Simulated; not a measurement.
A plane-wave DFT run (scalar-relativistic PAW potentials unless the input names others): input and command.

```yaml
crystal:
  lattice:
    - [4.74916679, 0.0, 0.0]
    - [-2.3745834, 4.11289909, 0.0]
    - [0.0, 0.0, 6.2720608]
  atoms:
    - { symbol: Rb, position: [0.0, 0.0, 0.0] }
    - { symbol: Sc, position: [0.0, 0.0, 0.5] }
    - { symbol: W, position: [0.33333333, 0.66666667, 0.267919] }
    - { symbol: W, position: [0.66666667, 0.33333333, 0.732081] }
    - { symbol: O, position: [0.164116, 0.835884, 0.339236] }
    - { symbol: O, position: [0.835884, 0.164116, 0.660764] }
    - { symbol: O, position: [0.164116, 0.328232, 0.339236] }
    - { symbol: O, position: [0.835884, 0.671768, 0.660764] }
    - { symbol: O, position: [0.671768, 0.835884, 0.339236] }
    - { symbol: O, position: [0.328232, 0.164116, 0.660764] }
    - { symbol: O, position: [0.33333333, 0.66666667, 0.041507] }
    - { symbol: O, position: [0.66666667, 0.33333333, 0.958493] }
basis:
  ecutwfc: 420
kpoints:
  mp_grid: { grid: [6, 6, 4] }
hamiltonian:
  xc: pbe
  hubbard: { sites: [{ species: W, l: d, u_eff: 6.2 }] }
scf:
  occupations: { method: gaussian, width: 0.02 }
  max_iter: 80
output:
  forces: true
  eigenvalues: true
  stress: true
```

```bash
dft run input.yaml --threads 2 --pin off --max-ram 5120MiB --backend cpu --events-out ev --progress --plain --runs-dir out
```

Abridged log:
```
Basis set: ecut = 420 eV, 2391 PW (Γ), exchange–correlation on 64×64×90 points (8 copies of the dense FFT grid, shifted against one another)
Bands: 60, of which v1, the nominal top of the filled ones, is band 48 counted from 1 (47 counted from 0)
Symmetry: 12 space group operations
k-points: 24 of 144
SCF iter   1: F=—  HF=-30667.058327 eV  |F-HF|=—  |Δ(HF+E_count)|=         —  Δρ=2.00e-1  dr2=4.45e1  ethr=3.10e-3  ⟨swp⟩=7.5  Hψ=6499  notcnv=0  defer=4
SCF iter   2: F=—  HF=-30653.018117 eV  |F-HF|=—  |Δ(HF+E_count)|=    1.40e1  Δρ=5.84e-2  dr2=5.16e0  ethr=3.10e-3  ⟨swp⟩=3.7  Hψ=3242  notcnv=0  defer=174
SCF iter   3: F=—  HF=-30651.636259 eV  |F-HF|=—  |Δ(HF+E_count)|=    1.38e0  Δρ=2.38e-2  dr2=9.06e-1  ethr=3.10e-3  ⟨swp⟩=3.5  Hψ=2474  notcnv=0  defer=176
SCF iter   4: F=—  HF=-30651.478388 eV  |F-HF|=—  |Δ(HF+E_count)|=   1.58e-1  Δρ=7.11e-3  dr2=7.63e-2  ethr=9.43e-4  ⟨swp⟩=3.2  Hψ=2309  notcnv=0  defer=175
SCF iter   5: F=—  HF=-30651.493335 eV  |F-HF|=—  |Δ(HF+E_count)|=   1.49e-2  Δρ=3.64e-3  dr2=1.88e-2  ethr=7.94e-5  ⟨swp⟩=3.5  Hψ=2444  notcnv=0  defer=167
SCF iter   6: F=—  HF=-30651.499368 eV  |F-HF|=—  |Δ(HF+E_count)|=   6.03e-3  Δρ=1.98e-3  dr2=4.09e-3  ethr=1.96e-5  ⟨swp⟩=3.2  Hψ=2392  notcnv=0  defer=168
SCF iter   7: F=—  HF=-30651.500269 eV  |F-HF|=—  |Δ(HF+E_count)|=   9.01e-4  Δρ=4.60e-4  dr2=2.39e-4  ethr=4.26e-6  ⟨swp⟩=3.0  Hψ=2206  notcnv=0  defer=166
SCF iter   8: F=—  HF=-30651.500961 eV  |F-HF|=—  |Δ(HF+E_count)|=   6.92e-4  Δρ=7.89e-5  dr2=8.94e-6  ethr=2.49e-7  ⟨swp⟩=2.6  Hψ=2220  notcnv=0  defer=166
SCF iter   9: F=—  HF=-30651.500999 eV  |F-HF|=—  |Δ(HF+E_count)|=   3.82e-5  Δρ=2.03e-5  dr2=5.22e-7  ethr=9.32e-9  ⟨swp⟩=2.0  Hψ=2310  notcnv=0  defer=166
SCF iter  10: F=-30651.501001 eV  HF=-30651.501001 eV  |F-HF|=3.12e-8  |Δ(HF+E_count)|=   1.83e-6  Δρ=3.70e-6  dr2=1.21e-8  ethr=1.04e-10  ⟨swp⟩=16.2  Hψ=9071  notcnv=0
SCF 1 converged in 10 iterations: F = -30651.501001 eV  dr2 = 1.21e-8
SCF converged after 10 iterations
Free energy (F): -30651.501001 eV
Harris-Foulkes:  -30651.501001 eV  (|F-HF|=3.12e-8)
Internal energy: -30651.501001 eV  (E = F + TS)
E sigma→0 (E₀):  -30651.501001 eV
Fermi energy:    14.301959 eV
--- Forces (eV/Å), atoms counted from 1 ---
  atom   1  Rb     0.00000000     0.00000000     0.00000000
  atom   2  Sc     0.00000000     0.00000000     0.00000000
  atom   3  W      0.00000000     0.00000000     7.93623324
  atom   4  W      0.00000000     0.00000000    -7.93623324
  atom   5  O    -21.08912621    12.17581268     4.38119067
  atom   6  O     21.08912621   -12.17581268    -4.38119067
  atom   7  O      0.00000001   -24.35162538     4.38119067
  atom   8  O     -0.00000001    24.35162538    -4.38119067
  atom   9  O     21.08912619    12.17581270     4.38119067
  atom  10  O    -21.08912619   -12.17581270    -4.38119067
  atom  11  O      0.00000000     0.00000000   -43.27707969
  atom  12  O      0.00000000     0.00000000    43.27707969
--- Stress (GPa, compression-positive) ---
      276.069888       0.000000       0.000000
        0.000000     276.069888       0.000000
        0.000000       0.000000     290.346727
  P = ⅓ Tr σ = 280.8288 GPa (2808.288 kbar)
Occupation matrices written to <dir>
```

Question: The run was meant for a cell not far from equilibrium. What is wrong with this input?

Answer: The fault is a lattice far too small (lattice vectors times 0.800). Setting it back cures it. The run converged all the same, with an energy at zero smearing 4.7 eV/atom above the reference's, pressure 280.83 GPa, largest force 43.277 eV/Å, gap on the mesh 4.86 eV, so convergence alone doesn't show that an input is right. A reference run of the cell with lattice vectors 5.9365 0.0000 0.0000; -2.9682 5.1411 0.0000; 0.0000 0.0000 7.8401 Å and the atoms in their places converged with pressure -3.46 GPa, largest force 1.183 eV/Å, gap on the mesh 4.04 eV.

It took 4.6 s on 2 threads of AMD EPYC 9R45 96-Core Processor (Zen 5) (shared host), peak memory 0.67 GiB.